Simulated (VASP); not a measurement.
# SiO2 (P3_121) in VASP: single point with PBE

Aim: the single point of SiO2 with PBE.

All numbers are computed with VASP 6.6.1; they aren't measurements. Logs are shortened: lines on timing, memory, paths and dates and some standing lists are left out, and cuts for length are marked.

## Step 1: Starting point

It takes space group P3_121 (No. 152, trigonal). The conventional cell has a = 5.013 Å, b = 5.013 Å, c = 5.501 Å, α = 90.00°, β = 90.00°, γ = 120.00°. Around Si (site symmetry 2) lie 4 O at 1.63 Å. O (site symmetry 1) has 2 Si at 1.63 Å as nearest neighbours.

## Step 2: Single point, PBE

INCAR reads:

```
SYSTEM = SiO2
PREC = Normal ; ENCUT = 450
EDIFF = 1E-7 ; ISMEAR = 0
SIGMA = 0.01 ; LREAL = Auto
LASPH = .TRUE. ; NELM = 80
ALGO = Normal ; ISIF = 2
LWAVE = .FALSE. ; LCHARG = .FALSE.
GGA = PE ; ICORELEVEL = 1
KPAR = 2 ; NCORE = 1
```

KPOINTS reads:

```
Automatic mesh
0
G
  2 2 2
  0 0 0
```

POSCAR reads:

```
SiO2
1.0
   -7.5189010000     -4.3410400000      0.0000000000
   -0.0000010000      8.6820800000      0.0000000000
    0.0000000000      0.0000000000    -11.0021840000
Si O
18 36
Direct
    0.3168233300      0.1584116700      0.3333335000
    0.3168233300      0.1584116700      0.8333335000
    0.6501566700      0.8250783300      0.3333335000
    0.6501566700      0.8250783300      0.8333335000
    0.9834900000      0.4917450000      0.3333335000
    0.9834900000      0.4917450000      0.8333335000
    0.8415883300      0.6831766700      0.1666665000
    0.8415883300      0.6831766700      0.6666665000
    0.1749216700      0.3498433300      0.1666665000
    0.1749216700      0.3498433300      0.6666665000
    0.5082550000      0.0165100000      0.1666665000
    0.5082550000      0.0165100000      0.6666665000
    0.5082550000      0.4917450000      0.5000000000
    0.5082550000      0.4917450000      0.0000000000
    0.8415883300      0.1584116700      0.5000000000
    0.8415883300      0.1584116700      0.0000000000
    0.1749216700      0.8250783300      0.5000000000
    0.1749216700      0.8250783300      0.0000000000
    0.7004653300      0.5574996700      0.0631800000
    0.7004653300      0.5574996700      0.5631800000
    0.0337986700      0.2241663300      0.0631800000
    0.0337986700      0.2241663300      0.5631800000
    0.3671320000      0.8908330000      0.0631800000
    0.3671320000      0.8908330000      0.5631800000
    0.5237010000      0.6328680000      0.3965135000
    0.5237010000      0.6328680000      0.8965135000
    0.8570343300      0.2995346700      0.3965135000
    0.8570343300      0.2995346700      0.8965135000
    0.1903676700      0.9662013300      0.3965135000
    0.1903676700      0.9662013300      0.8965135000
    0.7758336700      0.8096323300      0.2298470000
    0.7758336700      0.8096323300      0.7298470000
    0.1091670000      0.4762990000      0.2298470000
    0.1091670000      0.4762990000      0.7298470000
    0.4425003300      0.1429656700      0.2298470000
    0.4425003300      0.1429656700      0.7298470000
    0.4425003300      0.2995346700      0.4368200000
    0.4425003300      0.2995346700      0.9368200000
    0.7758336700      0.9662013300      0.4368200000
    0.7758336700      0.9662013300      0.9368200000
    0.1091670000      0.6328680000      0.4368200000
    0.1091670000      0.6328680000      0.9368200000
    0.3671320000      0.4762990000      0.1034865000
    0.3671320000      0.4762990000      0.6034865000
    0.7004653300      0.1429656700      0.1034865000
    0.7004653300      0.1429656700      0.6034865000
    0.0337986700      0.8096323300      0.1034865000
    0.0337986700      0.8096323300      0.6034865000
    0.1903676700      0.2241663300      0.2701530000
    0.1903676700      0.2241663300      0.7701530000
    0.5237010000      0.8908330000      0.2701530000
    0.5237010000      0.8908330000      0.7701530000
    0.8570343300      0.5574996700      0.2701530000
    0.8570343300      0.5574996700      0.7701530000
```

Potentials or basis: VASP PAW PBE potentials, release 64 (Si, O).

On the command line:

```
cat potpaw_PBE.64/Si/POTCAR potpaw_PBE.64/O/POTCAR > POTCAR
mpirun -np 2 vasp_std > vasp.out
```

OUTCAR:

```text
SYSTEM = SiO2
   PREC = Normal
   ENCUT = 450
   EDIFF = 1E-7
   ISMEAR = 0
   LREAL = Auto
   LASPH = .TRUE.
   NELM = 80
   ISIF = 2
   GGA = PE

 ion  position               nearest neighbor table
   1  0.317  0.158  0.333-  29 1.63  49 1.63  35 1.63  37 1.63  13 3.11  17 3.11   9 3.11  11 3.11

   2  0.317  0.158  0.833-  30 1.63  50 1.63  36 1.63  38 1.63  14 3.11  18 3.11  10 3.11  12 3.11

   3  0.650  0.825  0.333-  25 1.63  51 1.63  31 1.63  39 1.63  13 3.11  15 3.11   7 3.11  11 3.11
[... 74 lines left out ...]
 A1 = (  -7.5189010000,  -4.3410400000,   0.0000000000)
 A2 = (  -0.0000010000,   8.6820800000,   0.0000000000)
 A3 = (   0.0000000000,   0.0000000000, -11.0021840000)

Analysis of symmetry for initial positions (statically):
=====================================================================
 Subroutine PRICEL returns following result:

  LATTYP: Found a hexagonal cell.
 ALAT       =     5.0126011003
 C/A-ratio  =     1.0974525780

  Lattice vectors:

 A1 = (   5.0126011003,   0.0000001736,   0.0000000000)
 A2 = (  -2.5063000501,  -4.3410400868,   0.0000000000)
 A3 = (   0.0000000000,   0.0000000000,  -5.5010920000)

   6 primitive cells build up your supercell.

 Routine SETGRP: Setting up the symmetry group for a
 hexagonal supercell.

 Subroutine GETGRP returns: Found  6 space group operations
 (whereof  2 operations were pure point group operations)
 out of a pool of 24 trial point group operations.

The static configuration has the point symmetry C_2 .
 The point group associated with its full space group is D_3 .

Analysis of symmetry for dynamics (positions and initial velocities):
=====================================================================
 Subroutine PRICEL returns following result:

  LATTYP: Found a hexagonal cell.
 ALAT       =     5.0126011003
 C/A-ratio  =     1.0974525780

  Lattice vectors:

 A1 = (   5.0126011003,   0.0000001736,   0.0000000000)
 A2 = (  -2.5063000501,  -4.3410400868,   0.0000000000)
 A3 = (   0.0000000000,   0.0000000000,  -5.5010920000)

   6 primitive cells build up your supercell.

 Routine SETGRP: Setting up the symmetry group for a
 hexagonal supercell.

 Subroutine GETGRP returns: Found  6 space group operations
 (whereof  2 operations were pure point group operations)
 out of a pool of 24 trial point group operations.

The dynamic configuration has the point symmetry C_2 .
 The point group associated with its full space group is D_3 .
[... 105 lines left out ...]
   EMIN   =  10.00;   EMAX   =-10.00  energy-range for DOS
   EFERMI =   0.00;   METHOD = LEGACY
   ISMEAR =     0;   SIGMA  =   0.01  broadening in eV -4-tet -1-fermi 0-gaus
   EFERMI_NEDOS =   21; number of points for ismear=-14 and -15
   IALGO  =     38    algorithm
   IMIX   =      4    mixing-type and parameters
     AMIX     =   0.40;   BMIX     =  1.00
     AMIX_MAG =   1.60;   BMIX_MAG =  1.00
  volume/ion in A,a.u.               =      13.30        89.76
  Fermi-wavevector in a.u.,A,eV,Ry     =   1.207221  2.281316 19.828880  1.457382
  Thomas-Fermi vector in A             =   2.342865
   LORBIT       =      0    0 simple, 1 ext, 2 COOP (PROOUT), +10 PAW based schemes
   GGA     = PE    functional components
   LHFCALC =     F    Hartree Fock is set to
   AEXX    =    0.0000 exact exchange contribution
   IVDW    =     0    specifies the selected vdW correction
   LEPSILON=     F    determine dielectric tensor
   LRPA    =     F    only Hartree local field effects (RPA)
 non-spin polarized calculation
 Gauss-broadening in eV      SIGMA  =   0.01
  energy-cutoff  :      450.00
  volume of cell :      718.22
 maximum number of plane-waves:     15592
   NGX = 31   NGY = 31   NGZ = 39

 number of electron     288.0000199 magnetization

 Free energy of the ion-electron system (eV)
  ---------------------------------------------------
  ext. energy  EPLUGINS =         0.00000000
  ---------------------------------------------------
  free energy    TOTEN  =      -427.06470369 eV

  energy without entropy =     -427.06470369  energy(sigma->0) =     -427.06470369

 the core state eigenenergies are
   1-  1s  -1778.4850  2s   -131.9656  2p    -88.0201
   2-  1s  -1778.4850  2s   -131.9656  2p    -88.0201
   3-  1s  -1778.4850  2s   -131.9656  2p    -88.0201
   4-  1s  -1778.4850  2s   -131.9656  2p    -88.0201
   5-  1s  -1778.4850  2s   -131.9656  2p    -88.0201
   6-  1s  -1778.4850  2s   -131.9656  2p    -88.0201
[... 10 lines left out ...]
  17-  1s  -1778.4851  2s   -131.9658  2p    -88.0203
[... 35 lines left out ...]
  53-  1s   -502.8454
  54-  1s   -502.8454

 E-fermi :   0.7229     XC(G=0):  -8.9241

 val. band max:        0.6670796526   @ k =   0.0000   0.0000   0.0000
 cond. band min:       6.3636762395   @ k =   0.0000   0.0000   0.0000
 fundamental gap:      5.6965965868
 Fermi energy:         0.7229314899

 k-point     1 :       0.0000    0.0000    0.0000
  band No.  band energies     occupation
      1     -18.5812      2.00000
      2     -18.1442      2.00000
      3     -18.1442      2.00000
      4     -18.0515      2.00000
      5     -18.0515      2.00000
      6     -17.8968      2.00000
[... 625 lines left out ...]
    155       9.5630      0.00000
    156       9.5630      0.00000
 [bands above 156 left out]

------------------------ aborting loop because EDIFF is reached ----------------------------------------

  FORCE on cell =-STRESS in cart. coord.  units (eV):
  Direction    XX          YY          ZZ          XY          YZ          ZX
  --------------------------------------------------------------------------------------
  -------------------------------------------------------------------------------------
  Total       -3.0933878     -3.0933881     -2.9596019      0.0000004      0.0000000     -0.0000000
  in kB       -6.9006161     -6.9006167     -6.6021714      0.0000008      0.0000000     -0.0000000
  external PRESSURE =      -6.8011347 kB  Pullay stress =       0.0000000 kB

 VOLUME and BASIS-vectors are now :
 -----------------------------------------------------------------------------
  energy-cutoff  :      450.00
  volume of cell :      718.22
      direct lattice vectors                 reciprocal lattice vectors
    -7.518901000 -4.341040000  0.000000000    -0.132998151 -0.000000015  0.000000000
    -0.000001000  8.682080000  0.000000000    -0.066499076  0.115179765  0.000000000
     0.000000000  0.000000000-11.002184000     0.000000000  0.000000000 -0.090891045

 POSITION                                       TOTAL-FORCE (eV/Angst)
 -----------------------------------------------------------------------------------
     -2.38216      0.00000     -3.66740         0.004319     -0.000000      0.000000
     -2.38216      0.00000     -9.16849         0.004319     -0.000000      0.000000
     -4.88846      4.34104     -3.66740         0.004319     -0.000000     -0.000000
     -4.88846      4.34104     -9.16849         0.004319     -0.000000      0.000000
     -7.39476      0.00000     -3.66740         0.004319     -0.000000     -0.000000
     -7.39476      0.00000     -9.16849         0.004319     -0.000000      0.000000
[... 46 lines left out ...]
     -6.44396      1.11984     -2.97227         0.003259      0.003674      0.003189
     -6.44396      1.11984     -8.47337         0.003259      0.003674      0.003189
 -----------------------------------------------------------------------------------
    total drift:                               -0.023397     -0.012106     -0.000000

  FREE ENERGIE OF THE ION-ELECTRON SYSTEM (eV)
  ---------------------------------------------------
  free  energy   TOTEN  =      -427.0647036906 eV

  energy  without entropy=     -427.0647036906  energy(sigma->0) =     -427.06470369
```

Run time: 2.8 min. Hardware: 2 MPI ranks of Intel Xeon Platinum 8488C (Sapphire Rapids), shared host; peak memory 0.5 GiB.

What came out:

- Free energy: -427.0647 eV
- Largest force: 0.006 eV/Å
- Band gap on the k mesh: 5.70 eV

Forces in eV/Å, atoms in the order of the input:
```
Si   0.004  0.000  0.000
Si   0.004  0.000  0.000
Si   0.004  0.000  0.000
Si   0.004  0.000  0.000
Si   0.004  0.000  0.000
Si   0.004  0.000  0.000
Si  -0.002  0.004  0.000
Si  -0.002  0.004  0.000
Si  -0.002  0.004  0.000
Si  -0.002  0.004  0.000
Si  -0.002  0.004  0.000
Si  -0.002  0.004  0.000
Si  -0.002 -0.004  0.000
Si  -0.002 -0.004  0.000
Si  -0.002 -0.004  0.000
Si  -0.002 -0.004  0.000
Si  -0.002 -0.004  0.000
Si  -0.002 -0.004  0.000
O   -0.005 -0.001 -0.003
O   -0.005 -0.001 -0.003
O   -0.005 -0.001 -0.003
O   -0.005 -0.001 -0.003
O   -0.005 -0.001 -0.003
O   -0.005 -0.001 -0.003
O    0.003 -0.004 -0.003
O    0.003 -0.004 -0.003
O    0.003 -0.004 -0.003
O    0.003 -0.004 -0.003
O    0.003 -0.004 -0.003
O    0.003 -0.004 -0.003
O    0.002  0.005 -0.003
O    0.002  0.005 -0.003
O    0.002  0.005 -0.003
O    0.002  0.005 -0.003
O    0.002  0.005 -0.003
O    0.002  0.005 -0.003
O    0.002 -0.005  0.003
O    0.002 -0.005  0.003
O    0.002 -0.005  0.003
O    0.002 -0.005  0.003
O    0.002 -0.005  0.003
O    0.002 -0.005  0.003
O   -0.005  0.001  0.003
O   -0.005  0.001  0.003
O   -0.005  0.001  0.003
O   -0.005  0.001  0.003
O   -0.005  0.001  0.003
O   -0.005  0.001  0.003
O    0.003  0.004  0.003
O    0.003  0.004  0.003
O    0.003  0.004  0.003
O    0.003  0.004  0.003
O    0.003  0.004  0.003
O    0.003  0.004  0.003
```

Levels at points of the mesh, in eV from the valence-band top:
| k point | band 140 | band 141 | band 142 | band 143 | band 144 | band 145 | band 146 | band 147 | band 148 | band 149 |
| --- | --- | --- | --- | --- | --- | --- | --- | --- | --- | --- |
| (0.00, 0.00, 0.00) | -0.14 | -0.14 | -0.12 | 0.00 | 0.00 | 5.70 | 7.60 | 7.60 | 8.42 | 8.42 |
| (0.50, 0.00, 0.00) | -0.23 | -0.20 | -0.11 | -0.11 | -0.02 | 6.79 | 6.79 | 7.86 | 8.03 | 8.03 |
| (0.00, 0.00, 0.50) | -0.19 | -0.19 | -0.19 | -0.07 | -0.07 | 6.28 | 6.28 | 8.46 | 8.46 | 8.46 |
| (0.50, 0.00, 0.50) | -0.11 | -0.07 | -0.07 | -0.07 | -0.07 | 7.19 | 7.19 | 7.19 | 7.19 | 8.10 |

Core levels (eV, on the scale of the bands):
```csv
atom,levels
1 Si,"1s -1778.5, 2s -132.0, 2p -88.0"
2 Si,"1s -1778.5, 2s -132.0, 2p -88.0"
3 Si,"1s -1778.5, 2s -132.0, 2p -88.0"
4 Si,"1s -1778.5, 2s -132.0, 2p -88.0"
5 Si,"1s -1778.5, 2s -132.0, 2p -88.0"
6 Si,"1s -1778.5, 2s -132.0, 2p -88.0"
```

Caveat: the cutoff is under 1.25 times the usual one of these potentials, so pressure, stress and relaxed cells hold a basis-set (Pulay) error. As with any semilocal functional, this PBE gap is likely too small.
